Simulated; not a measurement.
## LiHg: how the free axis answers a strain

LiHg, Pm-3m, a = 3.295 Å. The structure is a COD entry; whether it is the stable form wasn't checked. The program: r2SCAN, PAW, 500 eV, Γ-centred 12×12×12 mesh on 2 atoms, Gaussian smearing 0.10 eV; no spin polarisation. Series: uniaxial strain along a, with b, c and atoms relaxed; x is the strain in per cent. y is the change of c in per cent of 3.295 Å.

| x (%) | y (%) |
| --- | --- |
| -6.0 | 2.60 |
| -4.0 | 2.01 |
| -2.0 | 1.04 |
| 0.0 | 0.00 |
| 2.0 | -0.91 |
| 4.0 | ? |
| 6.0 | -2.50 |

Problem. Fit y = c1 x + c2 x² to the other rows, say what c1 measures, and predict the missing y.

Solution. Least squares on the rows shown. y = −0.4413 x + 0.002791 x². So −c1 = 0.441 is Poisson's ratio for this pair of axes. With a term in x³ added, the coefficient of x becomes -0.5188, 18 % more, which shows how far this figure hangs on the form. At x = 4.0 the fit asked for gives -1.72 %. The run gave -1.65 %, so the fit is 0.07 % too low, within the rms miss on the fitted rows (0.13 %).

Spin–orbit coupling is left out, which can shift energies with elements as heavy as these.

Wall-clock times with 2 atoms in the input, where recorded: r2SCAN single point, 4.6 s; r2SCAN cell relaxation (6 runs), 27 to 49 s each. They ran on one thread (processor not recorded). The times give a sense of scale, and aren't a controlled comparison. The program was a development build.
